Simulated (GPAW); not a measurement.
# PtS2 (P-3m1) in GPAW: a series of runs

One crystal, PtS2, is run at these levels: PBEsol; tasks: relaxation of cell and atoms.

All numbers are computed with GPAW 26.7.0; they aren't measurements. Logs are shortened: lines on timing, memory, paths and dates and some standing lists are left out, and cuts for length are marked. The log counts tension as positive stress, the text compression.

**1. Starting point**

The structure is trigonal, space group P-3m1 (No. 164). Conventional cell: a = 3.543 Å, b = 3.543 Å, c = 5.039 Å, α = 90.00°, β = 90.00°, γ = 120.00°. Pt (site symmetry -3m) is surrounded by 6 S at 2.34 Å. S (site symmetry 3m) has 3 Pt at 2.34 Å as nearest neighbours.

**2. Relaxation of cell and atoms, PBEsol**

File run.py:

```python
from ase import Atoms
from ase.filters import FrechetCellFilter
from ase.io import write
from ase.optimize import BFGS
from gpaw import GPAW, PW, setup_paths

setup_paths.insert(0, '.')

atoms = Atoms(['Pt', 'S', 'S'],
              cell=[[3.5432, 0.0, 0.0],
                    [-1.7716, 3.0685012107, 0.0],
                    [0.0, 0.0, 5.0388]],
              scaled_positions=[[0.0, 0.0, 0.0],
                                [0.6666666667, 0.3333333333, 0.773],
                                [0.3333333333, 0.6666666667, 0.227]],
              pbc=True)

calc = GPAW(mode=PW(600),
            xc='PBEsol',
            kpts={'size': (6, 6, 4), 'gamma': True},
            occupations={'name': 'fermi-dirac', 'width': 0.05},
            nbands=26,
            convergence={'density': 1e-05, 'forces': 0.0001},
            maxiter=150,
            txt='gpaw.txt')
atoms.calc = calc
opt = BFGS(FrechetCellFilter(atoms), trajectory='relax.traj', logfile='-')
done = opt.run(fmax=0.02, steps=60)
calc.write('gs.gpw')
write('result.traj', atoms)
print('Converged:', done)
print('Cell:', atoms.cell.cellpar().round(4))
print('Volume:', round(atoms.get_volume(), 4))
print(atoms.get_scaled_positions().round(5))
```

Potentials or basis: PAW data sets generated in the run's folder for this functional, pw.

Command:

```bash
> gpaw-setup -f PBEsol Pt S
> OMP_NUM_THREADS=1 python run.py
```

gpaw.txt:

```text
__  _  _
 | _ |_)|_||  |
 |__||  | ||/\| - 26.7.0

Input parameters:
  mode=PW(ecut=600.0),
  convergence={'density': 1e-05, 'forces': 0.0001},
  kpts=MonkhorstPack(size=(6, 6, 4), gamma=True),
  maxiter=150,
  nbands=26,
  occupations=Occupations(name='fermi-dirac', width=0.05),
  xc=XC(name='PBEsol')

Diagonalizing LCAO Hamiltonian
Converting LCAO to pw mode

            S

         S

       Pt

Atoms  # Å, Bohr magnetons
|   | symbol |         x |        y |        z |    initial magnetic moments |
|---|--------|-----------|----------|----------|-----------------------------|
| 0 |     Pt |  0.000000 | 0.000000 | 0.000000 | ( 0.0000,  0.0000,  0.0000) |
| 1 |      S |  1.771600 | 1.022834 | 3.894992 | ( 0.0000,  0.0000,  0.0000) |
| 2 |      S | -0.000000 | 2.045667 | 1.143808 | ( 0.0000,  0.0000,  0.0000) |

Unit cell  # Å
| periodic |         x |        y |        z |  lengths |     angles |
|----------|-----------|----------|----------|----------|------------|
|      yes |  3.543200 | 0.000000 | 0.000000 | 3.543200 |  90.000000 |
|      yes | -1.771600 | 3.068501 | 0.000000 | 3.543200 |  90.000000 |
|      yes |  0.000000 | 0.000000 | 5.038800 | 5.038800 | 120.000000 |

Number of symmetries: 12
Symmetry operations  # r_c * U_cc + t_c -> r_c
|    | kind |            matrix            |
|----|------|------------------------------|
|  0 |  σ   |  1, 1, 0,  0,-1, 0,  0, 0, 1 |
|  1 |  S6  |  1, 1, 0, -1, 0, 0,  0, 0,-1 |
|  2 |  E   |  1, 0, 0,  0, 1, 0,  0, 0, 1 |
|  3 |  C2  |  1, 0, 0, -1,-1, 0,  0, 0,-1 |
|  4 |  C2  |  0, 1, 0,  1, 0, 0,  0, 0,-1 |
|  5 |  C3  |  0, 1, 0, -1,-1, 0,  0, 0, 1 |
|  6 |  S6  |  0,-1, 0,  1, 1, 0,  0, 0,-1 |
|  7 |  σ   |  0,-1, 0, -1, 0, 0,  0, 0, 1 |
|  8 |  σ   | -1, 0, 0,  1, 1, 0,  0, 0, 1 |
|  9 |  i   | -1, 0, 0,  0,-1, 0,  0, 0,-1 |
| 10 |  C3  | -1,-1, 0,  1, 0, 0,  0, 0, 1 |
| 11 |  C2  | -1,-1, 0,  0, 1, 0,  0, 0,-1 |
[... 206 lines left out ...]
Forces  # eV/Ang
|        x |        y |        z |
|----------|----------|----------|
|  0.00000 |  0.00000 |  0.00000 |  # Pt   0
| -0.00000 |  0.00000 | -0.97257 |  # S    1
|  0.00000 | -0.00000 |  0.97257 |  # S    2

Interpolating wave functions to new cell

            S

         S

       Pt

Atoms  # Å, Bohr magnetons
|   | symbol |         x |         y |        z |    initial magnetic moments |
|---|--------|-----------|-----------|----------|-----------------------------|
| 0 |     Pt |  0.000000 | -0.000000 | 0.000000 | ( 0.0000,  0.0000,  0.0000) |
| 1 |      S |  1.777993 |  1.026524 | 3.893707 | ( 0.0000,  0.0000,  0.0000) |
| 2 |      S | -0.000000 |  2.053049 | 1.161462 | ( 0.0000,  0.0000,  0.0000) |

Unit cell  # Å
| periodic |         x |         y |        z |  lengths |     angles |
|----------|-----------|-----------|----------|----------|------------|
|      yes |  3.555985 | -0.000000 | 0.000000 | 3.555985 |  90.000000 |
|      yes | -1.777993 |  3.079573 | 0.000000 | 3.555985 |  90.000000 |
|      yes |  0.000000 |  0.000000 | 5.055170 | 5.055170 | 120.000000 |

Number of symmetries: 12
Symmetry operations  # r_c * U_cc + t_c -> r_c
|    | kind |            matrix            |
|----|------|------------------------------|
|  0 |  σ   |  1, 1, 0,  0,-1, 0,  0, 0, 1 |
|  1 |  S6  |  1, 1, 0, -1, 0, 0,  0, 0,-1 |
|  2 |  E   |  1, 0, 0,  0, 1, 0,  0, 0, 1 |
|  3 |  C2  |  1, 0, 0, -1,-1, 0,  0, 0,-1 |
|  4 |  C2  |  0, 1, 0,  1, 0, 0,  0, 0,-1 |
|  5 |  C3  |  0, 1, 0, -1,-1, 0,  0, 0, 1 |
|  6 |  S6  |  0,-1, 0,  1, 1, 0,  0, 0,-1 |
|  7 |  σ   |  0,-1, 0, -1, 0, 0,  0, 0, 1 |
|  8 |  σ   | -1, 0, 0,  1, 1, 0,  0, 0, 1 |
|  9 |  i   | -1, 0, 0,  0,-1, 0,  0, 0,-1 |
| 10 |  C3  | -1,-1, 0,  1, 0, 0,  0, 0, 1 |
| 11 |  C2  | -1,-1, 0,  0, 1, 0,  0, 0,-1 |
[... 205 lines left out ...]
Forces  # eV/Ang
|        x |        y |        z |
|----------|----------|----------|
| -0.00000 |  0.00000 |  0.00000 |  # Pt   0
| -0.00000 |  0.00000 | -0.62378 |  # S    1
|  0.00000 | -0.00000 |  0.62378 |  # S    2

Interpolating wave functions to new cell

            S

         S

       Pt

Atoms  # Å, Bohr magnetons
|   | symbol |         x |        y |        z |    initial magnetic moments |
|---|--------|-----------|----------|----------|-----------------------------|
| 0 |     Pt |  0.000000 | 0.000000 | 0.000000 | ( 0.0000,  0.0000,  0.0000) |
| 1 |      S |  1.786643 | 1.031519 | 3.890322 | ( 0.0000,  0.0000,  0.0000) |
| 2 |      S | -0.000000 | 2.063038 | 1.190121 | ( 0.0000,  0.0000,  0.0000) |

Unit cell  # Å
| periodic |         x |         y |         z |  lengths |     angles |
|----------|-----------|-----------|-----------|----------|------------|
|      yes |  3.573286 | -0.000000 |  0.000000 | 3.573286 |  90.000000 |
|      yes | -1.786643 |  3.094556 | -0.000000 | 3.573286 |  90.000000 |
|      yes | -0.000000 | -0.000000 |  5.080443 | 5.080443 | 120.000000 |

Number of symmetries: 12
Symmetry operations  # r_c * U_cc + t_c -> r_c
|    | kind |            matrix            |
|----|------|------------------------------|
|  0 |  σ   |  1, 1, 0,  0,-1, 0,  0, 0, 1 |
|  1 |  S6  |  1, 1, 0, -1, 0, 0,  0, 0,-1 |
|  2 |  E   |  1, 0, 0,  0, 1, 0,  0, 0, 1 |
|  3 |  C2  |  1, 0, 0, -1,-1, 0,  0, 0,-1 |
|  4 |  C2  |  0, 1, 0,  1, 0, 0,  0, 0,-1 |
|  5 |  C3  |  0, 1, 0, -1,-1, 0,  0, 0, 1 |
|  6 |  S6  |  0,-1, 0,  1, 1, 0,  0, 0,-1 |
|  7 |  σ   |  0,-1, 0, -1, 0, 0,  0, 0, 1 |
|  8 |  σ   | -1, 0, 0,  1, 1, 0,  0, 0, 1 |
|  9 |  i   | -1, 0, 0,  0,-1, 0,  0, 0,-1 |
| 10 |  C3  | -1,-1, 0,  1, 0, 0,  0, 0, 1 |
| 11 |  C2  | -1,-1, 0,  0, 1, 0,  0, 0,-1 |
[... 205 lines left out ...]
Forces  # eV/Ang
|        x |        y |        z |
|----------|----------|----------|
| -0.00000 |  0.00000 |  0.00000 |  # Pt   0
|  0.00000 |  0.00000 | -0.12119 |  # S    1
|  0.00000 | -0.00000 |  0.12119 |  # S    2

Interpolating wave functions to new cell

            S

         S

       Pt

Atoms  # Å, Bohr magnetons
|   | symbol |         x |        y |         z |    initial magnetic moments |
|---|--------|-----------|----------|-----------|-----------------------------|
| 0 |     Pt |  0.000000 | 0.000000 | -0.000000 | ( 0.0000,  0.0000,  0.0000) |
| 1 |      S |  1.786409 | 1.031383 |  3.888471 | ( 0.0000,  0.0000,  0.0000) |
| 2 |      S | -0.000000 | 2.062767 |  1.193794 | ( 0.0000,  0.0000,  0.0000) |

Unit cell  # Å
| periodic |         x |         y |         z |  lengths |     angles |
|----------|-----------|-----------|-----------|----------|------------|
|      yes |  3.572817 |  0.000000 | -0.000000 | 3.572817 |  90.000000 |
|      yes | -1.786409 |  3.094150 | -0.000000 | 3.572817 |  90.000000 |
|      yes | -0.000000 | -0.000000 |  5.082265 | 5.082265 | 120.000000 |

Number of symmetries: 12
Symmetry operations  # r_c * U_cc + t_c -> r_c
|    | kind |            matrix            |
|----|------|------------------------------|
|  0 |  σ   |  1, 1, 0,  0,-1, 0,  0, 0, 1 |
|  1 |  S6  |  1, 1, 0, -1, 0, 0,  0, 0,-1 |
|  2 |  E   |  1, 0, 0,  0, 1, 0,  0, 0, 1 |
|  3 |  C2  |  1, 0, 0, -1,-1, 0,  0, 0,-1 |
|  4 |  C2  |  0, 1, 0,  1, 0, 0,  0, 0,-1 |
|  5 |  C3  |  0, 1, 0, -1,-1, 0,  0, 0, 1 |
|  6 |  S6  |  0,-1, 0,  1, 1, 0,  0, 0,-1 |
|  7 |  σ   |  0,-1, 0, -1, 0, 0,  0, 0, 1 |
|  8 |  σ   | -1, 0, 0,  1, 1, 0,  0, 0, 1 |
|  9 |  i   | -1, 0, 0,  0,-1, 0,  0, 0,-1 |
| 10 |  C3  | -1,-1, 0,  1, 0, 0,  0, 0, 1 |
| 11 |  C2  | -1,-1, 0,  0, 1, 0,  0, 0,-1 |
[... 423 lines left out ...]
|         10 |         5.063 |     2.000 |
|         11 |         5.931 |     2.000 |
[... 8 lines left out ...]
|         20 |        19.073 |     0.000 |
|         21 |        19.495 |     0.000 |
|        ... |               |           |
|         25 |        20.296 |     0.000 |

Gap: 0.743 eV
Transition (v -> c):
  (s=0, k=0, n=13, [0.00, 0.00, 0.00]) -> (s=0, k=10, n=14, [0.33, 0.00, -0.25])
Direct/indirect transitions are different
Direct gap: 1.333 eV
Transition at: (s=0, k=10, n=13, [0.33, 0.00, -0.25])

Stress tensor  # eV/Ang^3
|        x |         y |         z |
|----------|-----------|-----------|
| 0.006230 |  0.000000 |  0.000000 |
| 0.000000 |  0.006230 | -0.000000 |
| 0.000000 | -0.000000 |  0.004247 |

Forces  # eV/Ang
|        x |        y |        z |
|----------|----------|----------|
|  0.00000 |  0.00000 |  0.00000 |  # Pt   0
| -0.00000 |  0.00000 |  0.00114 |  # S    1
|  0.00000 | -0.00000 | -0.00114 |  # S    2

Interpolating wave functions to new cell

            S

         S

       Pt
[... 470 lines left out ...]
Gap: 0.732 eV
Transition (v -> c):
  (s=0, k=0, n=13, [0.00, 0.00, 0.00]) -> (s=0, k=10, n=14, [0.33, 0.00, -0.25])
Direct/indirect transitions are different
Direct gap: 1.346 eV
Transition at: (s=0, k=10, n=13, [0.33, 0.00, -0.25])

Stress tensor  # eV/Ang^3
|         x |         y |         z |
|-----------|-----------|-----------|
|  0.000455 | -0.000000 |  0.000000 |
| -0.000000 |  0.000455 | -0.000000 |
|  0.000000 | -0.000000 |  0.004026 |

Forces  # eV/Ang
|        x |       y |        z |
|----------|---------|----------|
| -0.00000 | 0.00000 |  0.00000 |  # Pt   0
|  0.00000 | 0.00000 |  0.01362 |  # S    1
| -0.00000 | 0.00000 | -0.01362 |  # S    2

Interpolating wave functions to new cell

            S

         S

       Pt

Atoms  # Å, Bohr magnetons
|   | symbol |         x |         y |         z |    initial magnetic moments |
|---|--------|-----------|-----------|-----------|-----------------------------|
| 0 |     Pt |  0.000000 | -0.000000 | -0.000000 | ( 0.0000,  0.0000,  0.0000) |
| 1 |      S |  1.776134 |  1.025451 |  3.864644 | ( 0.0000,  0.0000,  0.0000) |
| 2 |      S | -0.000000 |  2.050903 |  1.210394 | ( 0.0000,  0.0000,  0.0000) |
[... 1965 lines left out ...]
Stress tensor  # eV/Ang^3
|         x |         y |         z |
|-----------|-----------|-----------|
| -0.000178 |  0.000000 |  0.000000 |
|  0.000000 | -0.000178 | -0.000000 |
|  0.000000 | -0.000000 | -0.000543 |

Forces  # eV/Ang
|        x |        y |        z |
|----------|----------|----------|
| -0.00000 |  0.00000 |  0.00000 |  # Pt   0
| -0.00000 | -0.00000 | -0.01254 |  # S    1
|  0.00000 |  0.00000 |  0.01254 |  # S    2

# Writing to gs.gpw (mode='')
```

Run time: 5.7 min. Hardware: 1 thread of Arm Neoverse V1, shared host; peak memory 0.34 GiB.

What came out:

```yaml
Free_energy: -17.2451 eV
Relaxed_volume: 17.66 Å³/atom
Relaxed_cell: a = 3.569 Å, b = 3.569 Å, c = 4.801 Å, α = 90.00°, β = 90.00°, γ = 120.00°
Space_group_after_relaxing_to_0.05_Å: P-3m1 (No. 164)
Energy_gained_by_relaxing: 24.3 meV/atom
Ionic_steps: 15
Pressure_after_relaxing: 0.0 GPa
Largest_force_after_relaxing: 0.013 eV/Å
Band_gap_on_the_k_mesh: 0.26 eV, indirect (least direct gap 1.10 eV)
```

Forces on the atoms (eV/Å):
```
Pt   0.000  0.000  0.000
S    0.000  0.000 -0.013
S    0.000  0.000  0.013
```

Step by step:
| step | energy change (eV) | largest force (eV/Å) | pressure (GPa) | volume (Å³) |
| --- | --- | --- | --- | --- |
| 1 | 0.0000 | 0.9726 | 6.42 | 54.78 |
| 2 | -0.0403 | 0.6238 | 3.52 | 55.36 |
| 3 | -0.0652 | 0.1212 | -0.44 | 56.18 |
| 4 | -0.0659 | 0.0780 | -0.68 | 56.18 |
| 5 | -0.0674 | 0.0011 | -0.89 | 56.04 |
| 6 | -0.0684 | 0.0306 | -0.68 | 55.78 |
| 7 | -0.0687 | 0.0136 | -0.26 | 55.54 |
| 8 | -0.0688 | 0.0070 | -0.06 | 55.46 |
| 9 | -0.0689 | 0.0232 | 0.07 | 55.40 |
| 10 | -0.0691 | 0.0512 | 0.28 | 55.25 |
| 11 | -0.0696 | 0.0901 | 0.58 | 54.92 |
| 12 | -0.0705 | 0.1353 | 0.95 | 54.20 |
| 13 | -0.0715 | 0.1438 | 1.08 | 53.30 |
| 14 | -0.0724 | 0.0916 | 0.68 | 52.91 |
| 15 | -0.0730 | 0.0125 | 0.05 | 52.97 |

Final structure:
```
Pt S
1.0
     3.56939    0.00000    0.00000
    -1.78469    3.09118    0.00000
     0.00000    0.00000    4.80088
Pt S
1 2
Direct
  0.00000 0.00000 0.00000
  0.66667 0.33333 0.75037
  0.33333 0.66667 0.24963
```

Levels at points of the mesh, in eV from the valence-band top:
```
           k point  band 11  band 12  band 13  band 14  band 15  band 16  band 17  band 18
(0.00, 0.00, 0.00)    -2.33    -1.44    -1.44     0.00     1.52     1.52     3.82     5.06
(0.00, 0.00, 0.50)    -3.12    -1.83    -1.83    -1.35     2.37     2.37     5.18     6.78
(0.50, 0.50, 0.00)    -3.79    -3.52    -3.42    -2.79     0.97     2.37     5.20     6.16
(0.50, 0.50, 0.50)    -3.54    -3.13    -3.13    -1.50     1.11     1.77     4.86     5.02
```

Caveat: the real-space grid changes only in steps as the cell moves; spin-orbit coupling is left out, which moves the levels of the heavy elements. A k mesh can miss the band edges.

**3. Relaxation of cell and atoms, PBEsol, target pressure 2 GPa, at which the enthalpy is minimised**

Changes to run.py since step 2:

```diff
@@ -4,2 +4,3 @@
 from ase.optimize import BFGS
+from ase.units import GPa
 from gpaw import GPAW, PW, setup_paths
@@ -26,3 +27,3 @@
 atoms.calc = calc
-opt = BFGS(FrechetCellFilter(atoms), trajectory='relax.traj', logfile='-')
+opt = BFGS(FrechetCellFilter(atoms, scalar_pressure=2 * GPa), trajectory='relax.traj', logfile='-')
 done = opt.run(fmax=0.02, steps=60)
```

Potentials or basis: PAW data sets generated in the run's folder for this functional, pw.

Command:

```bash
> gpaw-setup -f PBEsol Pt S
> OMP_NUM_THREADS=1 python run.py
```

It took 5 min on 1 thread of Arm Neoverse V1, shared host; peak memory 0.31 GiB.

It converged, with:

```yaml
Free_energy: -17.2288 eV
Relaxed_volume: 16.67 Å³/atom
Relaxed_cell: a = 3.569 Å, b = 3.569 Å, c = 4.535 Å, α = 90.00°, β = 90.00°, γ = 120.00°
Space_group_after_relaxing_to_0.05_Å: P-3m1 (No. 164)
Energy_change_on_relaxing_the_enthalpy_is_what_falls: -18.2 meV/atom
Ionic_steps: 14
Pressure_after_relaxing: 2.0 GPa
Largest_force_after_relaxing: 0.008 eV/Å
Band_gap_on_the_k_mesh: none (metal or under the smearing width)
```

Forces on the atoms (eV/Å):
```
Pt   0.000  0.000  0.000
S    0.000  0.000 -0.008
S    0.000  0.000  0.008
```

Stress tensor (GPa, compression positive):
```
1.98 0.00 0.00
0.00 1.98 0.00
0.00 0.00 2.06
```

Step by step:
```csv
step,energy change (eV),largest force (eV/Å),pressure (GPa),volume (Å³)
1,0.0000,0.9726,6.42,54.78
2,-0.0359,0.6713,4.03,55.18
3,-0.0662,0.1824,0.44,55.70
4,-0.0680,0.1161,0.14,55.62
5,-0.0685,0.0759,-0.09,54.86
6,-0.0640,0.1071,0.67,54.10
7,-0.0588,0.0488,1.78,53.46
8,-0.0565,0.0157,2.48,53.13
9,-0.0535,0.1172,3.42,52.57
10,-0.0489,0.2398,4.54,51.58
11,-0.0427,0.3249,5.25,50.20
12,-0.0414,0.2430,4.38,49.44
13,-0.0530,0.1070,2.58,49.96
14,-0.0546,0.0083,2.01,50.02
```

Final structure:
```yaml
crystal:
  lattice:
    - [3.56885, 0.00000, 0.00000]
    - [-1.78442, 3.09071, 0.00000]
    - [0.00000, 0.00000, 4.53476]
  atoms:
    - { symbol: Pt, position: [0.00000, 0.00000, 0.00000] }
    - { symbol: S, position: [0.66667, 0.33333, 0.73719] }
    - { symbol: S, position: [0.33333, 0.66667, 0.26281] }
```

Levels at points of the mesh, in eV from the Fermi level:
| k point | band 10 | band 11 | band 12 | band 13 | band 14 | band 15 | band 16 | band 17 | band 18 | band 19 |
| --- | --- | --- | --- | --- | --- | --- | --- | --- | --- | --- |
| (0.00, 0.00, 0.00) | -4.31 | -2.45 | -1.56 | -1.56 | 0.27 | 1.09 | 1.09 | 3.27 | 5.12 | 7.22 |
| (0.00, 0.00, 0.50) | -4.39 | -3.34 | -2.20 | -2.20 | -1.44 | 2.41 | 2.41 | 5.28 | 6.63 | 6.63 |
| (0.50, 0.50, 0.00) | -4.23 | -4.15 | -3.65 | -3.56 | -2.96 | 0.74 | 2.49 | 5.37 | 6.31 | 7.04 |
| (0.50, 0.50, 0.50) | -3.69 | -3.68 | -3.27 | -3.18 | -1.41 | 0.68 | 1.70 | 4.70 | 5.34 | 7.70 |

Caveat: the real-space grid changes only in steps as the cell moves. Spin-orbit coupling is left out, which matters for the levels of Pt.

**4. Relaxation of cell and atoms, PBEsol, target pressure 5 GPa, at which the enthalpy is minimised**

Changes to run.py since step 3:

```diff
@@ -27,3 +27,3 @@
 atoms.calc = calc
-opt = BFGS(FrechetCellFilter(atoms, scalar_pressure=2 * GPa), trajectory='relax.traj', logfile='-')
+opt = BFGS(FrechetCellFilter(atoms, scalar_pressure=5 * GPa), trajectory='relax.traj', logfile='-')
 done = opt.run(fmax=0.02, steps=60)
```

Command:

```bash
> gpaw-setup -f PBEsol Pt S
> OMP_NUM_THREADS=1 python run.py
```

Wall time 4.6 min (1 thread of Arm Neoverse V1, shared host); peak memory 0.3 GiB.

It converged, with:

- Free energy: -17.1836 eV
- Relaxed volume: 15.98 Å³/atom
- Relaxed cell: a = 3.558 Å, b = 3.558 Å, c = 4.373 Å, α = 90.00°, β = 90.00°, γ = 120.00°
- Space group after relaxing (to 0.05 Å): P-3m1 (No. 164)
- Energy change on relaxing (the enthalpy is what falls): -2.8 meV/atom
- Ionic steps: 13
- Pressure after relaxing: 5.1 GPa
- Largest force after relaxing: 0.010 eV/Å
- Band gap on the k mesh: none (metal or under the smearing width)

Forces in eV/Å, atoms in the order of the input:
```
Pt   0.000  0.000  0.000
S    0.000  0.000 -0.010
S    0.000  0.000  0.010
```

Stress tensor (GPa, compression positive):
```
5.00 0.00 0.00
0.00 5.00 0.00
0.00 0.00 5.15
```

Step by step:
```csv
step,energy change (eV),largest force (eV/Å),pressure (GPa),volume (Å³)
1,0.0000,0.9726,6.42,54.78
2,-0.0284,0.7435,4.81,54.91
3,-0.0679,0.1406,1.09,54.90
4,-0.0684,0.0022,0.66,54.52
5,-0.0452,0.2658,1.30,52.72
6,-0.0180,0.2460,3.32,51.35
7,0.0009,0.0885,5.59,50.40
8,0.0084,0.0769,7.13,49.86
9,0.0156,0.2968,8.83,49.05
10,0.0261,0.4555,9.95,47.80
11,0.0193,0.3570,8.39,47.40
12,-0.0047,0.1681,5.93,47.88
13,-0.0085,0.0102,5.05,47.94
```

Final structure:
```
CELL_PARAMETERS angstrom
3.55801 0.00000 0.00000
-1.77901 3.08133 0.00000
0.00000 0.00000 4.37282
ATOMIC_POSITIONS crystal
Pt 0.00000 0.00000 0.00000
S 0.66667 0.33333 0.72886
S 0.33333 0.66667 0.27114
```

Levels at points of the mesh, in eV from the Fermi level:
```tsv
k point	band 12	band 13	band 14	band 15	band 16	band 17
(0.00, 0.00, 0.00)	-1.58	-1.58	0.46	0.85	0.85	2.96
(0.00, 0.00, 0.50)	-2.43	-2.43	-1.47	2.55	2.55	5.43
(0.50, 0.50, 0.00)	-3.70	-3.61	-3.04	0.69	2.69	5.57
(0.50, 0.50, 0.50)	-3.31	-3.14	-1.35	0.46	1.78	4.69
```

Caveat: the real-space grid changes only in steps as the cell moves. The run has no spin-orbit coupling, so splittings on Pt are missing.

[end of part 1 of 2]
